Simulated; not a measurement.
Does relaxation matter for the field gradients of Sc2Cu2Ge4O13?

Start: a computed structure from the Materials Project (it need not be an observed phase), atoms as given.

Space group P2_1/m (No. 11); a = 4.9814, b = 8.8722, c = 12.4396 Å, β = 96.06°.

| site | Wyckoff | site symmetry | x | y | z |
| --- | --- | --- | --- | --- | --- |
| Sc | 4f | 1 | 0.9539 | 0.0618 | 0.6272 |
| Cu | 4f | 1 | 0.9528 | 0.9977 | 0.8771 |
| Ge9 | 2e | m | 0.6020 | 0.7500 | 0.5148 |
| Ge11 | 2e | m | 0.3903 | 0.7500 | 0.9927 |
| Ge13 | 2e | m | 0.3248 | 0.7500 | 0.7511 |
| Ge15 | 2e | m | 0.4908 | 0.7500 | 0.2330 |
| O17 | 4f | 1 | 0.8026 | 0.4170 | 0.0044 |
| O21 | 2e | m | 0.2901 | 0.7500 | 0.4328 |
| O23 | 4f | 1 | 0.8756 | 0.4154 | 0.2524 |
| O27 | 4f | 1 | 0.2072 | 0.4170 | 0.4948 |
| O31 | 2e | m | 0.5534 | 0.7500 | 0.8727 |
| O33 | 2e | m | 0.2112 | 0.2500 | 0.6765 |
| O35 | 2e | m | 0.4523 | 0.2500 | 0.3470 |
| O37 | 2e | m | 0.3653 | 0.2500 | 0.8934 |
| O39 | 4f | 1 | 0.7138 | 0.0873 | 0.7584 |

One atom of each set is listed.

Method: Kohn–Sham DFT, PBE, plane waves and PAW, scalar-relativistic, collinear spin, 420 eV cutoff, Γ-centred 5×3×2 k-points, Fermi–Dirac smearing 0.02 eV. Start moments as typed (μB): 1 on each Cu, none on the rest.

The largest force at the start is 0.12 eV/Å. Relaxing the ions at fixed cell moves them by 0.009 Å at most (atom 14, Ge) and 0.006 Å rms.

```
site  moved (Å)                              first shell before                               first shell after  V_zz before (10²¹ V/m²)  η before
  Sc      0.005                              6 O at 2.08–2.19 Å                              6 O at 2.08–2.18 Å                    -2.77      0.94
  Cu      0.003                              4 O at 1.95–2.04 Å                              4 O at 1.95–2.03 Å                   -11.44      0.16
 Ge9      0.002                                   4 O at 1.77 Å                                   4 O at 1.77 Å                     5.55      0.01
Ge11      0.008                                   4 O at 1.77 Å                              4 O at 1.77–1.78 Å                     2.56      0.61
Ge13      0.009                              4 O at 1.73–1.79 Å                              4 O at 1.74–1.80 Å                     2.61      0.65
Ge15      0.006                              4 O at 1.77–1.80 Å                              4 O at 1.77–1.80 Å                     4.46      0.58
 O17      0.008             1 Ge at 1.77 Å, 2 Cu at 1.95–1.97 Å             1 Ge at 1.77 Å, 2 Cu at 1.95–1.97 Å                   -10.32      0.70
 O23      0.009  1 Ge at 1.77 Å, 1 Cu at 2.04 Å, 1 Sc at 2.09 Å  1 Ge at 1.77 Å, 1 Cu at 2.03 Å, 1 Sc at 2.09 Å                     9.53      0.85
 O27      0.005             1 Ge at 1.77 Å, 2 Sc at 2.08–2.19 Å             1 Ge at 1.77 Å, 2 Sc at 2.08–2.18 Å                     8.93      0.09
 O35      0.004                 2 Ge at 1.73–1.77 Å, angle 149°                 2 Ge at 1.74–1.77 Å, angle 149°                    13.52      0.29
```

Problem. How do the gradients change?

Solution. 

```csv
site,V_zz after,η after,change of V_zz
Sc,-2.79,0.96,-0.02
Cu,-11.36,0.16,+0.08
Ge9,5.44,0.01,-0.11
Ge11,2.59,0.65,+0.03
Ge13,2.55,0.75,-0.06
Ge15,4.45,0.56,-0.01
O17,-10.35,0.69,-0.03
O23,9.54,0.85,+0.01
O27,8.98,0.09,+0.05
O35,13.53,0.30,+0.01
```

The largest change of V_zz is on Ge9, from 5.55 to 5.44. In per cent, |V_zz| changes by +1 on Sc, -1 on Cu, -2 to +1 on Ge, 0 on O (all sites that start above 0.5). The table leaves out 5 of the 15 sites, with |V_zz| up to 10.90; their tensors move by 0.06 at most along any direction. The statements above cover all sites.

With a gap of 0.5 eV on this mesh, the gradients can still move by some per cent as the k-mesh gets denser. All moments are parallel here, as the start or the cell imposes; many such compounds order antiparallel, where fields and spin densities carried over to other atoms largely cancel. The magnetic order is the one that the run reached from its start moments, not necessarily the measured one.

Of two timed runs behind this (inputs of 42 atoms), the shorter took 88 s of wall time and the longer 2.1 min, on 4 threads of Intel Xeon 6975P-C (Granite Rapids). Launch command: `dft run input.yaml --threads 4 --pin off --max-ram 8192MiB --backend cpu --events-out ev --progress --plain --runs-dir out`. The hosts were shared, and the program was a development build.
